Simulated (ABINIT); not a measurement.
Si:

```
Si
1.0
     3.83132    0.00000    0.00000
    -1.91566    3.31802    0.00000
     0.00000    0.00000    6.33262
Si
4
Direct
  0.66667 0.33333 0.93699
  0.33333 0.66667 0.43699
  0.66667 0.33333 0.56301
  0.33333 0.66667 0.06301
```

This isn't the form of Si at room conditions, which is diamond.

Base run:

| Item | Value |
| --- | --- |
| Program | ABINIT 10.8.3 (patched build) |
| Functional | LDA |
| Potentials or basis | JTH PAW PBE v2.0 |
| Cutoff | 490 eV |
| k mesh | 8 × 8 × 4 |
| Occupations | fermi-dirac, width 0.05 eV |
| Spin | no spin polarisation |

Its results: band gap on the k mesh 0.31 eV, indirect (least direct gap 0.92 eV); pressure -1.8 GPa; largest force 0.014 eV/Å.

Q: After a change of settings the same cell gave: band gap on the k mesh 0.61 eV, indirect (least direct gap 1.36 eV); pressure -0.1 GPa; largest force 0.008 eV/Å. Which change was it?
A. functional from LDA to PBEsol
B. functional from LDA to r2SCAN
C. functional from LDA to AM05

A: B.

r2SCAN gives the wider gap, since meta-GGAs in the generalised Kohn-Sham scheme recover part of the derivative discontinuity.

Caveats: the PAW data sets were made with another functional, which shifts forces and pressure a little.

Runs at the PBE level aren't shown here.

Time and hardware: 6 timed runs behind this (inputs of 4 atoms) took 1.8 to 14 min of wall time each (median 2 min), on one thread of Arm Neoverse V1. Among them: LDA band structure, 1.8 min; AM05 band structure, 1.9 min; PBEsol band structure, 1.9 min; SCAN band structure, 8.3 min; r2SCAN band structure, 14 min. Each time covers all that its run computed. The hosts were shared with other jobs.
